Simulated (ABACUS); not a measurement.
The system is GdSe.

```xyz
2
Lattice="0.0000 2.8855 2.8855 2.8855 0.0000 2.8855 2.8855 2.8855 0.0000" Properties=species:S:1:pos:R:3 pbc="T T T"
Gd    0.0000    0.0000    0.0000
Se    2.8855    2.8855    2.8855
```

| Item | Value |
| --- | --- |
| Program | ABACUS 3.10.1 |
| Task | single point |
| Functional | PBE |
| Potentials or basis | PseudoDojo NC SR 0.4.1 PBE standard, lanthanides 3+ (f in core) |
| Cutoff | 1361 eV |
| Density cutoff | 5442 eV |
| Basis | DZP LCAO (the cutoffs set its grid) |
| k mesh | 8 × 8 × 8 |
| Occupations | fermi-dirac, width 0.05 eV |
| Spin | collinear spin, ferromagnetic start |
| Starting moments | [1.0, 1.0] μB |

On this cell: largest force zero by symmetry; net moment 0.00 μB per cell; band gap on the k mesh none (metal or under the smearing width).

The same run follows on a disturbed copy (atoms moved at random, drawn with an rms of 0.05 Å):

```
Gd Se
1.0
     0.00000    2.88550    2.88550
     2.88550    0.00000    2.88550
     2.88550    2.88550    0.00000
Gd Se
1 1
Direct
  0.00474 0.99135 0.00466
  0.50032 0.49997 0.50285
```

What changes?

The energy (extrapolated to zero smearing) moves by +1.6 meV/atom; largest force 0.212 eV/Å; net moment 0.00 μB per cell; band gap on the k mesh none (metal or under the smearing width).

Forces in eV/Å, atoms in the order of the input:
```
Gd   0.142 -0.130  0.088
Se  -0.142  0.130 -0.088
```

Caveats: the atomic orbitals were generated for these runs and aren't a published set; all typed moments are zero, and the program then starts from 1 μB on every atom; spin-orbit coupling is left out, which moves the levels of the heavy elements; the 4f electrons are frozen in the core as for a trivalent ion, so they carry no moment and show no levels; the basis of atomic orbitals isn't converged, which shifts pressures, moduli and gaps.

Run times: of two timed runs behind this (PBE single point; inputs of 2 atoms), the shorter took 12 s of wall time and the longer 22 s, on 4 MPI ranks of AMD EPYC 9B45 (Zen 5). Launch command: `OMP_NUM_THREADS=1 mpirun -np 4 abacus > log`. The hosts were shared with other jobs, which can slow a run.
